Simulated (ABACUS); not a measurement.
Runs of ABACUS 3.10.1 on Ge. The structure is cubic, space group Fd-3m (No. 227). Conventional cell: a = 5.658 Å, b = 5.658 Å, c = 5.658 Å, α = 90.00°, β = 90.00°, γ = 90.00°. Around Ge (site symmetry -43m) lie 4 Ge at 2.45 Å. 

```csv
task,level,potentials or basis,cell,k mesh,cutoff (eV),max steps of the relaxation,force threshold,optimiser,stress threshold,radial cutoff of the potentials (pseudo_rcut),gap on the mesh (eV),pressure (GPa),relaxed volume (Å³/atom)
relaxation of cell and atoms,LDA-PW92,"PseudoDojo NC SR 0.4.1 LDA standard, plane waves",relaxed,6 × 6 × 6,1075,60,0.02 eV/Å,cg,1 kbar,10 bohr,none,0.0,22.21
single point,MS2,"SG15 ONCV 1.2 PBE, plane waves",as given,5 × 5 × 5,1238,-,-,-,-,10 bohr,0.72,39.8,-
single point,WC,"SSSP 1.3 efficiency PBE, plane waves",as given,6 × 6 × 6,748,-,-,-,-,10 bohr,none,(c),-
relaxation of cell and atoms,BP86,"unnamed-code NC PBE, plane waves",relaxed,6 × 6 × 6,1075,40,0.01 eV/Å,cg,0.5 kbar,10 bohr,none,0.0,24.07
relaxation of cell and atoms,SCAN,"SG15 ONCV 1.2 PBE, plane waves",relaxed,5 × 5 × 5,1238,60,0.02 eV/Å,cg,0.2 kbar,10 bohr,(a),0.0,21.75
single point,BLYP,"SPMS ONCV 1.0 PBE, plane waves",as given,6 × 6 × 6,1075,-,-,-,-,10 bohr,none,6.0,-
single point,revPBE,"PseudoDojo NC SR 0.5 PBE stringent, plane waves",as given,6 × 6 × 6,1687,-,-,-,-,7 bohr,0.16,5.1,-
single point,rPW86PBE,"unnamed-code NC PBE, plane waves",as given,6 × 6 × 6,1075,-,-,-,-,10 bohr,none,(b),-
```

Alike in all rows: no spin polarisation; smearing fermi-dirac 0.05 eV.

Fill in the values left out.

(a) 0.49; (b) 6.3; (c) 0.9.

Caveats: the potentials were made for another functional, which shifts forces and pressure (some runs); this crystal is a semiconductor, whose small gap the functional closes, so the metal is an error of the method (some runs); an odd mesh through Γ misses points on the zone boundary, where band edges often lie (some runs); the pressure on the cell as given is tens of GPa (some runs).

A k mesh can miss the band edges, and the runs leave out spin-orbit coupling on Ge.

A gap of «none» marks a metal or a gap under the smearing width.

Not every run made on this cell is shown here.

Run times: 8 timed runs behind this (inputs of 2 atoms) took 4.6 to 44 s of wall time each (median 12 s), on 4 MPI ranks of various AMD EPYC and Intel Xeon processors. Of these: BLYP band structure, 4.6 s; LDA-PW92 cell relaxation, 4.7 s; WC band structure, 11 s; BP86 cell relaxation, 13 s; SCAN cell relaxation, 36 s; revPBE band structure, 44 s. This isn't a like-for-like benchmark. The hosts were shared with other jobs, which can slow a run.
